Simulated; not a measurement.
Recipe of this trial structure of ZrSe3: random cell by space group and Wyckoff sites (Amm2, No. 38). Lengths were set from tabulated atomic sizes, so they are only a guess.

```
CELL_PARAMETERS angstrom
6.08727 0.00000 0.00000
0.00000 2.92169 3.17191
0.00000 -2.92169 3.17191
ATOMIC_POSITIONS crystal
Zr 0.50000 0.19607 0.19607
Se 0.50000 0.68455 0.10455
Se 0.50000 0.10455 0.68455
Se 0.00000 0.92779 0.92779
```

These are results of DFT PBE, scalar-relativistic, plane waves, PAW, not measurements. Cutoff 420 eV, Gaussian smearing, Γ-centred meshes. Cell and atoms relax first on a coarse mesh and then on a finer one. In between, the cell is made exact in the group found at 0.06 Å. In metals the finer mesh still leaves noise of several meV/atom or more. The steps can't lower the symmetry of their start. No spin polarisation in the relaxation; trial moments died out in a coarse test.

A guess keeps its type if space group and coordination stay and the shape of the cell changes little (axis ratios within about 15 %, angles within 6°); the volume may change.

Q: Will the relaxed cell still be of the starting type?

A: It doesn't keep its type. The symmetry goes from Amm2 (No. 38) to Cmmm (No. 65). The volume per atom grows by 19.5 %, from 28.2 to 33.7 Å³. The shortest distance goes from 2.11 Å (Zr–Se) to 2.61 Å (Zr–Se). Counting neighbours within 15 % of an atom's shortest distance, the start has Se 2/6, Zr 4 and the end Se 2/4, Zr 6. In detail, at the end around Zr lie 6 Se at 2.61–2.65 Å; around Se on a site of symmetry 2/m lie 2 Zr at 2.65 Å and 2 Se at 2.93 Å; Se on a site of symmetry mmm has 2 Zr at 2.61 Å.

```
CELL_PARAMETERS angstrom
2.93123 -4.40978 0.00000
2.93123 4.40978 0.00000
0.00000 0.00000 5.21468
ATOMIC_POSITIONS crystal
Zr 0.50000 0.50000 0.50000
Se 0.50000 0.00000 0.50000
Se 0.00000 0.50000 0.50000
Se 0.50000 0.50000 0.00000
```

The zero of energy is the elements' standard structures at the same level; no fitted shifts are applied.

Q: At what energy does it end?

A: −0.59 eV/atom.

The last run used a 10×10×10 mesh for its 4-atom cell and Gaussian smearing of 0.10 eV. The end has Amm2 (No. 38) at a tolerance of 0.01 Å; the cell shown is made exact in the group found at 0.05 Å. The reference form of Se is held partly by dispersion forces, which this level lacks. A structure relaxed within its symmetry needn't be a true minimum. Another cell of ZrSe3 relaxed alike, in P2_1/m (a cell as deposited in COD), lies 0.48 eV/atom lower, so this cell isn't the stable form at this level.

In counts of neighbours, a slash parts the counts of unlike sites.

Wall-clock times, where recorded: PBE single point (2 runs, 4 atoms), 6.5 to 39 s each; PBE cell relaxation (3 runs, 4 to 8 atoms), 3.1 to 11 min each. They ran on one thread of AMD EPYC 7R43 (Zen 3). Launch command: `dft run input.yaml --threads 1 --pin off --max-ram 2560MiB --backend cpu --events-out ev --progress --plain --runs-dir out`. Each time covers all that its run computed. The hosts were shared, and the program was a development build.
